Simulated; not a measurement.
Runs of the program on BaTiO3 (Barioperovskite). It takes space group Amm2 (No. 38, orthorhombic). Conventional cell: a = 3.986 Å, b = 5.674 Å, c = 5.690 Å, α = 90.00°, β = 90.00°, γ = 90.00°. Around Ba (site symmetry mm2) lie 12 O at 2.77 to 2.92 Å. Ti (site symmetry mm2) has 6 O at 1.93 to 2.09 Å as nearest neighbours. Around O (site symmetry m) lie 2 Ti at 1.93 to 2.09 Å. O (site symmetry mm2) has 2 Ti at 2.00 Å as nearest neighbours.

```csv
task,level,cell,cutoff (eV),basis error allowed,gap on the mesh (eV),pressure (GPa),largest force (eV/Å)
single point,PBEsol,as given,417,0.001 eV/atom,1.94,-3.9,0.29
band structure,r2SCAN,as given,386,0.002 eV/atom,2.33,-0.9,0.32
band structure,LDA,as given,386,0.002 eV/atom,(a),-8.6,0.32
single point,PBEsol,"atoms moved at random, drawn with an rms of 0.05 Å",445,0.001 eV/atom,1.96,-3.3,0.63
band structure,PBEsol,as given,386,0.002 eV/atom,1.94,-3.9,0.29
```

Alike in all rows: potentials or basis all-electron LAPW, scalar-relativistic; no spin polarisation; k mesh 7 × 7 × 7; smearing fermi-dirac 0.05 eV.

Q: Fill in the values left out.

A: (a) 1.90.

Caveats: spin-orbit coupling is left out, which moves the levels of the heavy elements; an odd mesh through Γ misses points on the zone boundary, where band edges often lie (some runs).

A k mesh can miss the band edges, and the runs leave out spin-orbit coupling on Ba.

Wall times with 5 atoms in the input: r2SCAN band structure, 40 s; PBEsol band structure, 41 s; LDA band structure, 41 s; PBEsol single point (2 runs), 46 s to 2 min each. They ran on 4 threads of AMD EPYC 7R13 (Zen 3) or Intel Xeon Platinum 8375C (Ice Lake). This isn't a like-for-like benchmark. The hosts were shared, and the program was a development build.
